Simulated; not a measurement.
Runs of the program on Ti3Nb. It takes space group I4/mmm (No. 139, tetragonal). The conventional cell has a = 3.955 Å, b = 3.955 Å, c = 8.983 Å, α = 90.00°, β = 90.00°, γ = 90.00°. Nb (site symmetry 4/mmm) is surrounded by 12 Ti at 2.80 to 2.99 Å. Around Ti (site symmetry 4/mmm) lie 4 Nb at 2.80 Å and 8 Ti at 2.99 Å. Ti (site symmetry -4m2) has 8 Ti at 2.80 to 2.99 Å and 4 Nb at 2.99 Å as nearest neighbours. The cell comes from a database or a generator and needn't be the stable form of this composition.

```tsv
task	level	cutoff (eV)	basis error allowed	pressure (GPa)
band structure	PBEsol	216	0.002 eV/atom	-5.0
band structure	LDA	216	0.002 eV/atom	(a)
band structure	r2SCAN	217	0.002 eV/atom	-0.8
single point	PBEsol	234	0.001 eV/atom	-5.0
```

Alike in all rows: potentials or basis all-electron LAPW, scalar-relativistic; no spin polarisation; cell as given; k mesh 9 × 9 × 9; smearing fermi-dirac 0.05 eV.

Q: Fill in the values left out.

A: (a) -9.2.

Not every run made on this cell is shown here.

Wall times with 4 atoms in the input: PBEsol single point, 34 s; PBEsol band structure, 35 s; LDA band structure, 37 s; r2SCAN band structure, 40 s. They ran on 2 threads of Arm Neoverse V1. This isn't a like-for-like benchmark. The hosts were shared, and the program was a development build.
